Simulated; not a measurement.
CaF2 with a Ca vacancy: gradients before and after relaxing the atoms

Start: a supercell of CaF2 (space group Pnma) built from a computed structure from the Materials Project (it need not be an observed phase), with all atoms left at the host's positions.

Space group Cm (No. 8); a = 18.3346, b = 7.1272, c = 11.8582 Å, β = 130.30°.

| site | Wyckoff | site symmetry | x | y | z |
| --- | --- | --- | --- | --- | --- |
| Ca1 | 2a | m | 0.3191 | 0.5000 | 0.0686 |
| Ca2 | 2a | m | 0.3191 | 0.5000 | 0.5686 |
| Ca3 | 2a | m | 0.3191 | 0.0000 | 0.0686 |
| Ca4 | 4b | 1 | 0.4309 | 0.2500 | 0.4314 |
| Ca5 | 4b | 1 | 0.9309 | 0.2500 | 0.9314 |
| Ca8 | 2a | m | 0.6809 | 0.5000 | 0.6805 |
| Ca9 | 2a | m | 0.6809 | 0.0000 | 0.1805 |
| Ca10 | 2a | m | 0.6809 | 0.0000 | 0.6805 |
| Ca11 | 2a | m | 0.1809 | 0.0000 | 0.1805 |
| Ca12 | 4b | 1 | 0.5691 | 0.2500 | 0.3195 |
| Ca13 | 4b | 1 | 0.5691 | 0.7500 | 0.8195 |
| F16 | 2a | m | 0.4579 | 0.5000 | 0.3222 |
| F17 | 2a | m | 0.9579 | 0.5000 | 0.8222 |
| F18 | 2a | m | 0.4579 | 0.0000 | 0.3222 |
| F19 | 2a | m | 0.4579 | 0.5000 | 0.8222 |
| F20 | 4b | 1 | 0.7921 | 0.2500 | 0.6778 |
| F21 | 4b | 1 | 0.2921 | 0.2500 | 0.1778 |
| F24 | 2a | m | 0.5421 | 0.5000 | 0.6564 |
| F25 | 2a | m | 0.5421 | 0.0000 | 0.1564 |
| F26 | 2a | m | 0.0421 | 0.5000 | 0.6564 |
| F27 | 2a | m | 0.5421 | 0.5000 | 0.1564 |
| F28 | 4b | 1 | 0.7079 | 0.2500 | 0.3436 |
| F29 | 4b | 1 | 0.7079 | 0.7500 | 0.8436 |
| F32 | 4b | 1 | 0.5882 | 0.2500 | 0.5350 |
| F33 | 4b | 1 | 0.0882 | 0.2500 | 0.0350 |
| F36 | 2a | m | 0.6618 | 0.5000 | 0.4650 |
| F37 | 2a | m | 0.1618 | 0.5000 | 0.9650 |
| F38 | 2a | m | 0.6618 | 0.0000 | 0.4650 |
| F39 | 2a | m | 0.6618 | 0.5000 | 0.9650 |
| F40 | 4b | 1 | 0.4118 | 0.2500 | 0.1085 |
| F41 | 4b | 1 | 0.9118 | 0.2500 | 0.6085 |
| F44 | 2a | m | 0.8382 | 0.5000 | 0.8915 |
| F45 | 2a | m | 0.3382 | 0.5000 | 0.3915 |
| F46 | 2a | m | 0.8382 | 0.0000 | 0.8915 |
| F47 | 2a | m | 0.8382 | 0.5000 | 0.3915 |

One atom of each set is listed; the run and its k-mesh use a cell of 47 atoms with edges of 9.84, 9.84, 9.84 Å.

All values are calculated (DFT, PBE, plane waves and PAW, scalar-relativistic, 420 eV cutoff, Γ-centred 3×3×3 k-points, Fermi–Dirac smearing 0.01 eV, cell charge -2), not measured.

The largest force at the start is 1.7 eV/Å. Relaxing the ions at fixed cell moves them by 0.291 Å at most (atom 22, F) and 0.107 Å rms.

```csv
site,moved (Å),first shell before,first shell after,V_zz before (10²¹ V/m²),η before
Ca2,0.030,9 F at 2.29–2.72 Å,9 F at 2.26–2.73 Å,2.57,0.02
Ca4,0.059,9 F at 2.29–2.72 Å,9 F at 2.22–2.80 Å,-2.10,0.63
Ca5,0.078,9 F at 2.29–2.72 Å,9 F at 2.28–2.81 Å,-1.48,0.68
Ca8,0.205,9 F at 2.29–2.72 Å,9 F at 2.23–2.59 Å,-1.24,0.10
Ca9,0.085,9 F at 2.29–2.72 Å,7 F at 2.29–2.35 Å,1.91,0.99
Ca10,0.073,9 F at 2.29–2.72 Å,9 F at 2.33–2.44 Å,-1.32,0.66
Ca11,0.171,9 F at 2.29–2.72 Å,7 F at 2.21–2.47 Å,-2.45,0.61
F18,0.021,5 Ca at 2.37–2.72 Å,5 Ca at 2.36–2.73 Å,-1.15,0.73
F19,0.068,5 Ca at 2.37–2.72 Å,5 Ca at 2.38–2.78 Å,-1.64,0.41
F20,0.291,4 Ca at 2.37–2.72 Å,4 Ca at 2.31–2.58 Å,1.85,0.98
F25,0.076,5 Ca at 2.37–2.72 Å,5 Ca at 2.35–2.70 Å,-1.32,0.45
F32,0.022,4 Ca at 2.29–2.34 Å,4 Ca at 2.30–2.35 Å,1.77,0.32
F36,0.083,3 Ca at 2.29–2.34 Å,3 Ca at 2.23 Å,-2.10,0.80
F38,0.061,4 Ca at 2.29–2.34 Å,4 Ca at 2.25–2.37 Å,1.61,0.49
F41,0.153,3 Ca at 2.29–2.34 Å,3 Ca at 2.22–2.26 Å,-3.15,0.39
F44,0.016,4 Ca at 2.29–2.34 Å,4 Ca at 2.26–2.35 Å,1.82,0.26
```

Q: How do the gradients change?

A: 

```json
{"site": "Ca2", "V_zz after": "-2.44", "η after": "0.59", "change of V_zz": "–"}
{"site": "Ca4", "V_zz after": "-1.76", "η after": "0.60", "change of V_zz": "+0.34"}
{"site": "Ca5", "V_zz after": "2.02", "η after": "0.74", "change of V_zz": "–"}
{"site": "Ca8", "V_zz after": "-2.05", "η after": "0.19", "change of V_zz": "-0.81"}
{"site": "Ca9", "V_zz after": "1.78", "η after": "0.60", "change of V_zz": "-0.13"}
{"site": "Ca10", "V_zz after": "1.05", "η after": "0.69", "change of V_zz": "–"}
{"site": "Ca11", "V_zz after": "-2.84", "η after": "0.84", "change of V_zz": "-0.39"}
{"site": "F18", "V_zz after": "-1.36", "η after": "0.27", "change of V_zz": "-0.21"}
{"site": "F19", "V_zz after": "-1.56", "η after": "0.44", "change of V_zz": "+0.08"}
{"site": "F20", "V_zz after": "-2.31", "η after": "0.78", "change of V_zz": "–"}
{"site": "F25", "V_zz after": "-1.80", "η after": "0.02", "change of V_zz": "-0.48"}
{"site": "F32", "V_zz after": "1.55", "η after": "0.47", "change of V_zz": "-0.22"}
{"site": "F36", "V_zz after": "-1.83", "η after": "0.43", "change of V_zz": "+0.27"}
{"site": "F38", "V_zz after": "1.39", "η after": "0.21", "change of V_zz": "-0.22"}
{"site": "F41", "V_zz after": "-3.05", "η after": "0.49", "change of V_zz": "+0.10"}
{"site": "F44", "V_zz after": "1.31", "η after": "0.43", "change of V_zz": "-0.51"}
```

The largest change of V_zz along a kept axis is on Ca8, from -1.24 to -2.05. The whole tensor moves most on Ca2, by 1.77 along its most changed direction. In per cent, |V_zz| changes by -17 to +65 on Ca, -28 to +36 on F (all sites that start above 0.5, bar those whose gradient vanishes or changes sign or whose main axis turns by over 40°). Where |V_zz| stays above 0.1 and the axes keep their order, η moves most on F18, from 0.73 to 0.27. On F44, F32, F19, F38, F46, F45, F40 (not all in the table) V_xx and V_yy change places (or their axes turn by over 50°), so the two values of η hide a larger change. On Ca2, F20, Ca5, Ca10, Ca12 (not all in the table) the largest principal value lies along another axis in the second run, so the two V_zz can't be compared directly. The table leaves out 19 of the 35 sites, with |V_zz| up to 4.73; their tensors move by 0.88 at most along any direction. The statements above cover all sites. The host's own positions weren't relaxed first, so part of the change far from the defect can be the host's relaxation.

The defect repeats with the cell of 47 atoms, so it feels its images: sites between two images don't show the values beside a lone defect, and zeros or small values of η there can come from the images' arrangement. Ca and F carry a gradient in the pure host already, so the values there aren't the defect's effect alone. A uniform background compensates the cell's charge.
Before: The neighbours have not yet relaxed around the defect (largest force 1.7 eV/Å), so a real crystal will differ.

Cost: of two timed runs behind this (inputs of 47 atoms), the shorter needed 1.7 min of wall time and the longer 4.6 min, on 4 threads of Arm Neoverse V1. Launch command: `dft run input.yaml --threads 4 --pin off --max-ram 8192MiB --backend cpu --events-out ev --progress --plain --runs-dir out`. The machines were shared, and the program was a development build.
